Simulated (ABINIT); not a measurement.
# ZrO2 (I4_1/amd) in ABINIT: band structure with PBEsol

Aim: the band structure of ZrO2 with PBEsol.

Everything below comes from runs of ABINIT 10.8.3 (patched build). Logs are shortened: lines on timing, memory, paths and dates and some standing lists are left out, and cuts for length are marked. The log counts tension as positive stress, the text compression.

## 1. Starting point

It takes space group I4_1/amd (No. 141, tetragonal). The conventional cell has a = 4.015 Å, b = 4.015 Å, c = 10.692 Å, α = 90.00°, β = 90.00°, γ = 90.00°. Around Zr (site symmetry -4m2) lie 6 O at 2.07 to 2.16 Å. Around O (site symmetry 2mm) lie 3 Zr at 2.07 to 2.16 Å.

Measurements of this composition are mostly on another form, of space group No. 14.

## 2. Band structure, PBEsol

File run.abi:

```
# Datasets: ground state, then fixed potential
ndtset 2

# Pseudopotentials
pp_dirpath "./"
pseudos "Zr.GGA_PBE-JTH.xml, O.GGA_PBE-JTH.xml"

# Structure
acell 6.0530519566 6.0530519566 6.0530519566 Angstrom
rprim
    -0.3316677605     0.3316677605     0.8831721199
     0.3316677605    -0.3316677605     0.8831721199
     0.3316677605     0.3316677605    -0.8831721199
ntypat 2
znucl 40 8
natom 6
typat 1 1 2 2 2 2
xred
     0.7500000000     0.2500000000     0.5000000000
     0.0000000000     0.0000000000     0.0000000000
     0.5483924700     0.0483924700     0.5000000000
     0.9516075300     0.4516075300     0.5000000000
     0.2016075300     0.2016075300     0.0000000000
     0.7983924700     0.7983924700     0.0000000000

# Plane-wave basis
ecut 23.0
pawecutdg 45.0
pawxcdev 0

# Exchange and correlation
ixc -116133

# Bands and occupations
occopt 3
tsmear 0.05 eV

# SCF cycle
nstep 100

# Output
iomode 3
prtwf 0
prteig 0
prtebands 0
enunit 1
prtden1 1
prtvha1 1
prtvclmb1 1
prtpot1 1

# Dataset 1
kptopt1 1
ngkpt1 9 9 9
nshiftk1 1
shiftk1 0.0 0.0 0.0
nband1 29
tolvrs1 1.0e-9

# Dataset 2: bands along G-X-Y-S-G-Z-S1-N-P-Y1-Z
iscf2 -2
getden2 1
nband2 35
nbdbuf2 4
tolwfr2 1.0e-11
kptopt2 -10
ndivsm2 8
prteig2 1
prtvol2 -3
kptbounds2
     0.0000000000     0.0000000000     0.0000000000
     0.0000000000     0.0000000000     0.5000000000
    -0.0705156997     0.0705156997     0.5000000000
    -0.2852578498     0.2852578498     0.2852578498
     0.0000000000     0.0000000000     0.0000000000
     0.5000000000     0.5000000000    -0.5000000000
     0.2852578498     0.7147421502    -0.2852578498
     0.0000000000     0.5000000000     0.0000000000
     0.2500000000     0.2500000000     0.2500000000
     0.5000000000     0.5000000000    -0.0705156997
     0.5000000000     0.5000000000    -0.5000000000
```

Potentials or basis: JTH PAW PBE v2.0.

Command:

```console
abinit run.abi > log 2>&1
```

run.abo:

```text
.Version 10.8.3 of ABINIT
 DATASET    1 : space group I4_1/a m d (#141); Bravais tI (body-center tetrag.)
================================================================================
 Values of the parameters that define the memory need for DATASET  1.
     intxc =       0    ionmov =       0      iscf =      17    lmnmax =      18
     lnmax =       6     mgfft =      50  mpssoang =       3    mqgrid =    3001
     natom =       6  nloc_mem =       2    nspden =       1   nspinor =       1
    nsppol =       1      nsym =      16    n1xccc =       1    ntypat =       2
    occopt =       3   xclevel =       2
       mpw =        3088          nfft =      125000          nkpt =          75
 PAW method is used; the additional fine FFT grid is defined by:
   mgfftf=        72    nfftf =    373248
================================================================================
================================================================================

 DATASET    2 : space group I4_1/a m d (#141); Bravais tI (body-center tetrag.)
================================================================================
 Values of the parameters that define the memory need for DATASET  2.
     intxc =       0    ionmov =       0      iscf =      -2    lmnmax =      18
     lnmax =       6     mgfft =      50  mpssoang =       3    mqgrid =    3001
     natom =       6  nloc_mem =       2    nspden =       1   nspinor =       1
    nsppol =       1      nsym =      16    n1xccc =       1    ntypat =       2
    occopt =       3   xclevel =       2
       mpw =        3088          nfft =      125000          nkpt =         332
 PAW method is used; the additional fine FFT grid is defined by:
   mgfftf=        72    nfftf =    373248
================================================================================
================================================================================

--------------------------------------------------------------------------------
------------- Echo of variables that govern the present computation ------------
--------------------------------------------------------------------------------
 -outvars: echo values of preprocessed input variables --------
            acell      1.1438610424E+01  1.1438610424E+01  1.1438610424E+01 Bohr
              amu      9.12240000E+01  1.59994000E+01
             ecut      2.30000000E+01 Hartree
           enunit           1
           getden1          0
           getden2          1
             iscf1         17
             iscf2         -2
              ixc     -116133
           jdtset        1    2
           kptopt1          1
           kptopt2        -10
         kptrlatt        9    0    0      0    9    0      0    0    9
          kptrlen1     6.82887294E+01
          kptrlen2     3.00000000E+01
            natom           6
            nband1         29
            nband2         35
           nbdbuf1          0
           nbdbuf2          4
           ndtset           2
           ndivsm1          0
           ndivsm2          8
            ngfft          50      50      50
          ngfftdg          72      72      72
             nkpt1         75
             nkpt2        332
            nstep         100
             nsym          16
           ntypat           2
           occopt           3
        pawecutdg      4.50000000E+01 Hartree
         pawxcdev           0
        prtebands           0
           prteig1          0
           prteig2          1
           prtpot1          1
           prtpot2          0
         prtvclmb1          1
         prtvclmb2          0
           prtvha1          1
           prtvha2          0
           prtvol1          0
           prtvol2         -3
            prtwf           0
            rprim     -3.3166776050E-01  3.3166776050E-01  8.8317211990E-01
                       3.3166776050E-01 -3.3166776050E-01  8.8317211990E-01
                       3.3166776050E-01  3.3166776050E-01 -8.8317211990E-01
           shiftk1     0.00000000E+00  0.00000000E+00  0.00000000E+00
[... 292 lines left out ...]
         ecut(hartree)=     45.000   => boxcut(ratio)=   2.08446
--------------------------------------------------------------------------------

================================================================================
 Non-SCF case, kpt    1 (  0.00000  0.00000  0.00000), residuals and eigenvalues=
  2.54E-12  4.78E-12  7.78E-12  1.87E-12  2.23E-12  4.04E-12  5.67E-12  2.72E-12
  3.79E-12  7.78E-12  1.76E-12  5.11E-12  6.87E-12  6.97E-12  5.37E-12  2.51E-12
  4.54E-12  7.51E-12  5.23E-12  8.31E-12  3.69E-12  5.77E-12  4.80E-12  1.94E-12
  3.97E-12  8.67E-12  2.23E-12  3.76E-12  3.50E-12  6.40E-12  3.67E-12  2.48E-09
  1.28E-09  7.99E-08  1.32E-04
 -1.5626E+00 -1.5597E+00 -7.7831E-01 -7.5999E-01 -7.5999E-01 -7.5608E-01
 -7.5608E-01 -7.4916E-01 -4.4653E-01 -4.2790E-01 -4.1786E-01 -4.1133E-01
  2.8093E-02  5.5329E-02  5.5329E-02  7.2805E-02  1.0623E-01  1.0623E-01
  1.0625E-01  1.3289E-01  1.4869E-01  1.4869E-01  1.4906E-01  1.4906E-01
  3.0145E-01  3.4169E-01  3.6443E-01  3.9284E-01  3.9284E-01  4.0071E-01
[... 3959 lines left out ...]
  3.1999E-01  3.1999E-01  3.9093E-01  3.9093E-01  4.0150E-01  4.0150E-01
  4.1124E-01  4.1124E-01  4.7253E-01  4.7253E-01  5.1774E-01
 Non-SCF case, kpt  332 (  0.50000  0.50000 -0.50000), residuals and eigenvalues=
  5.57E-12  8.73E-12  1.78E-12  4.94E-12  2.41E-12  9.60E-12  4.39E-12  7.05E-12
  2.74E-12  7.75E-12  2.71E-12  2.93E-12  2.12E-12  4.60E-12  4.08E-12  6.60E-12
  1.79E-12  5.95E-12  3.32E-12  7.45E-12  4.73E-12  7.72E-12  2.78E-12  8.18E-12
  6.39E-12  9.47E-12  1.08E-12  2.39E-12  4.32E-12  8.25E-12  4.39E-12  6.93E-12
  8.65E-12  2.26E-08  4.10E-12
 -1.5611E+00 -1.5611E+00 -7.6441E-01 -7.6441E-01 -7.6136E-01 -7.6136E-01
 -7.5466E-01 -7.5466E-01 -4.2964E-01 -4.2964E-01 -4.2158E-01 -4.2158E-01
  4.6087E-02  4.6087E-02  5.1205E-02  5.1205E-02  1.1234E-01  1.1234E-01
  1.2194E-01  1.2194E-01  1.3698E-01  1.3698E-01  1.5953E-01  1.5953E-01
  3.1991E-01  3.1991E-01  3.9106E-01  3.9106E-01  4.0161E-01  4.0161E-01
  4.1115E-01  4.1115E-01  4.7237E-01  4.7237E-01  5.1771E-01

--- !ResultsGS
iteration_state: {dtset: 2, }
comment   : Summary of ground state results
lattice_vectors:
- [ -3.7938183,   3.7938183,  10.1022618, ]
- [  3.7938183,  -3.7938183,  10.1022618, ]
- [  3.7938183,   3.7938183, -10.1022618, ]
lattice_lengths: [  11.43861,   11.43861,   11.43861, ]
lattice_angles: [141.260, 141.260,  55.945, ] # degrees, (23, 13, 12)
lattice_volume:   5.8160973E+02
convergence: {deltae:  0.000E+00, res2:  0.000E+00, residm:  9.995E-12, diffor:  0.000E+00, }
etotal    :  -1.59841892E+02
entropy   :   0.00000000E+00
fermie    :   2.58956933E-01
cartesian_stress_tensor: null
pressure_GPa: null
xred      :
- [  7.5000E-01,   2.5000E-01,   5.0000E-01, Zr]
- [  0.0000E+00,   0.0000E+00,   0.0000E+00, Zr]
- [  5.4839E-01,   4.8392E-02,   5.0000E-01,  O]
- [  9.5161E-01,   4.5161E-01,   5.0000E-01,  O]
- [  2.0161E-01,   2.0161E-01,  -2.1907E-18,  O]
- [  7.9839E-01,   7.9839E-01,  -8.6753E-18,  O]
cartesian_forces: null
force_length_stats: {min: null, max: null, mean: null, }
...

 Integrated electronic density in atomic spheres:
 ------------------------------------------------
 Atom  Sphere_radius  Integrated_density
    1        2.22030          8.96626928
    2        2.22030          8.96626928
    3        1.41465          4.57228022
    4        1.41465          4.57228022
    5        1.41465          4.57228022
    6        1.41465          4.57228022

================================================================================

 ----iterations are completed or convergence reached----

 Mean square residual over all n,k,spin=   51.132E-13; max=  99.952E-13
 reduced coordinates (array xred) for    6 atoms
       0.750000000000      0.250000000000      0.500000000000
       0.000000000000      0.000000000000      0.000000000000
       0.548392470000      0.048392470000      0.500000000000
       0.951607530000      0.451607530000      0.500000000000
       0.201607530000      0.201607530000     -0.000000000000
       0.798392470000      0.798392470000     -0.000000000000

 cartesian coordinates (angstrom) at end:
    1     -0.00000000000000     2.00760218663567     2.67294336418763
    2      0.00000000000000     0.00000000000000     0.00000000000000
    3     -0.00000000000000     2.00760218663567     0.51740132625260
    4     -0.00000000000000     2.00760218663567     4.82848540212267
    5     -0.00000000000000     0.00000000000000     2.15554203793504
    6      0.00000000000000    -0.00000000000000     8.53623141881550
 length scales= 11.438610423864 11.438610423864 11.438610423864 bohr
              =  6.053051956600  6.053051956600  6.053051956600 angstroms
 Eigenvalues (   eV  ) for nkpt= 332  k points:
 kpt#   1, nband= 35, wtk=  1.00000, kpt=  0.0000  0.0000  0.0000 (reduced coord)
 -42.51983  -42.44042  -21.17882  -20.68030  -20.68030  -20.57402  -20.57402  -20.38576
 -12.15073  -11.64366  -11.37052  -11.19286    0.76445    1.50559    1.50559    1.98112
   2.89079    2.89079    2.89123    3.61604    4.04599    4.04599    4.05602    4.05602
   8.20300    9.29785    9.91674   10.68961   10.68961   10.90390   10.90390   12.39926
  12.40579   13.01346   14.46382
 kpt#   2, nband= 35, wtk=  1.00000, kpt=  0.0000  0.0000  0.0088 (reduced coord)
 -42.51980  -42.44042  -21.17882  -20.68065  -20.68049  -20.57429  -20.57406  -20.38571
 -12.14989  -11.64296  -11.36986  -11.19229    0.76462    1.50346    1.50407    1.98062
   2.88928    2.89215    2.89286    3.61718    4.04410    4.04446    4.05307    4.05673
   8.20626    9.29874    9.91945   10.68704   10.68884   10.89910   10.90174   12.40166
  12.40685   13.01758   14.36648
 kpt#   3, nband= 35, wtk=  1.00000, kpt=  0.0000  0.0000  0.0175 (reduced coord)
 -42.51973  -42.44044  -21.17887  -20.68177  -20.68111  -20.57508  -20.57417  -20.38557
 -12.14737  -11.64088  -11.36786  -11.19061    0.76511    1.49713    1.49955    1.97912
   2.88471    2.89618    2.89770    3.62060    4.03840    4.03982    4.04419    4.05880
   8.21592    9.30139    9.92757   10.67937   10.68651   10.88485   10.89529   12.40878
[... 1150 lines left out ...]
   2.66532    2.84820    2.87959    3.36916    3.38384    3.90656    3.94267    4.15015
   9.05880    9.62762    9.63357   10.27709   10.78011   10.84178   11.58212   11.61294
  13.53932   13.55947   14.36555
 kpt# 196, nband= 35, wtk=  1.00000, kpt=  0.3737  0.6263 -0.3737 (reduced coord)
 -42.48342  -42.47162  -20.98165  -20.91420  -20.71194  -20.70820  -20.53735  -20.51797
 -11.67025  -11.54498  -11.14794  -11.03401    0.48146    1.42071    1.48274    1.49558
   2.62983    2.75802    2.86714    3.33433    3.38342    3.91999    3.92445    4.14258
   9.09123    9.59904    9.70918   10.25618   10.76533   10.85500   11.61779   11.64246
  13.56789   13.58402   14.31745
 kpt# 197, nband= 35, wtk=  1.00000, kpt=  0.3674  0.6326 -0.3674 (reduced coord)
 -42.48377  -42.47083  -20.99466  -20.92325  -20.71286  -20.70736  -20.53763  -20.51539
 -11.67055  -11.54190  -11.11273  -10.99823    0.45439    1.42308    1.47895    1.52220
   2.59365    2.66461    2.85520    3.29917    3.38411    3.90728    3.92837    4.13567
   9.12436    9.57666    9.78436   10.23799   10.75028   10.86725   11.65470   11.67226
  13.59368   13.60497   14.30749
 kpt# 198, nband= 35
```

It took 25 min on 1 thread of Arm Neoverse V2, shared host; peak memory 0.78 GiB.

Results:

```
Free energy                                           : -4349.5195 eV
Pressure                                              : -2.8 GPa
Largest force                                         : 0.080 eV/Å
Band gap on the k mesh                                : 3.87 eV, indirect (least direct gap 4.08 eV)
Band gap along the path                               : 3.86 eV, indirect (least direct gap 4.07 eV)
Valence electrons inside the program's atomic spheres : Zr 8.97; O 4.57
```

Forces in eV/Å, atoms in the order of the input:
```
Zr   0.000  0.000  0.000
Zr   0.000  0.000  0.000
O    0.000  0.000  0.080
O    0.000  0.000 -0.080
O    0.000  0.000 -0.080
O    0.000  0.000  0.080
```

Levels at the corners of the path, in eV from the valence-band top:
| point | band 22 | band 23 | band 24 | band 25 | band 26 | band 27 |
| --- | --- | --- | --- | --- | --- | --- |
| Γ | -0.29 | -0.29 | -0.29 | 3.86 | 4.96 | 5.58 |
| X | -1.35 | -0.06 | -0.06 | 5.27 | 5.27 | 5.50 |
| Y | -1.22 | -0.07 | -0.07 | 5.24 | 5.24 | 5.51 |
| S | -0.67 | -0.57 | -0.26 | 5.23 | 5.32 | 5.81 |
| Γ | -0.29 | -0.29 | -0.29 | 3.86 | 4.96 | 5.58 |
| Z | -0.61 | 0.00 | 0.00 | 4.36 | 4.36 | 6.30 |
| S1 | -0.67 | -0.57 | -0.26 | 5.23 | 5.32 | 5.81 |
| N | -0.62 | -0.53 | -0.27 | 5.30 | 5.34 | 5.82 |
| P | -1.03 | -0.22 | -0.22 | 5.32 | 5.32 | 5.43 |
| Y1 | -1.22 | -0.07 | -0.07 | 5.24 | 5.24 | 5.51 |
| Z | -0.61 | 0.00 | 0.00 | 4.36 | 4.36 | 6.30 |

Caveat: the PAW data sets were made with another functional, which shifts forces and pressure a little.
